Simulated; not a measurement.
Method: DFT r2SCAN, scalar-relativistic, plane waves, PAW. Settings: cutoff 500 eV, Γ-centred meshes no coarser than 0.19 Å⁻¹ for metals and 0.3 Å⁻¹ for insulators (2π included), Gaussian smearing.

These are static lattice energies at zero pressure. Larger cells and other orderings weren't all tried, so the list isn't exhaustive. The k mesh leaves about 4 meV/atom of noise in metals. No run is spin-polarised.

14 distinct structures were compared, and only named types are asked about.

Problem. Which is lower for Cu, the beta-tin or the dhcp structure, and by how much?

Solution. The dhcp structure, by 348 meV/atom. It takes 11.4 Å³/atom against 12.6.

Problem. Which is lower for Cu, the omega or the bcc structure, and by how much?

Solution. The bcc structure, by 45 meV/atom. It takes 11.5 Å³/atom against 11.6.

Problem. Which is lower for Cu, the beta-tin or the beta-tungsten (A15) structure, and by how much?

Solution. The beta-tungsten (A15) structure, by 244 meV/atom. It takes 11.7 Å³/atom against 12.6.

Timing: 28 of the runs behind this (r2SCAN cell relaxation) took 3.1 s to 6.6 min of wall time each (median 48 s), on 1 to 8 threads of various AMD EPYC, Arm Neoverse and Intel Xeon processors (where recorded). Some hosts were shared, so the times are rough. The program was a development build.
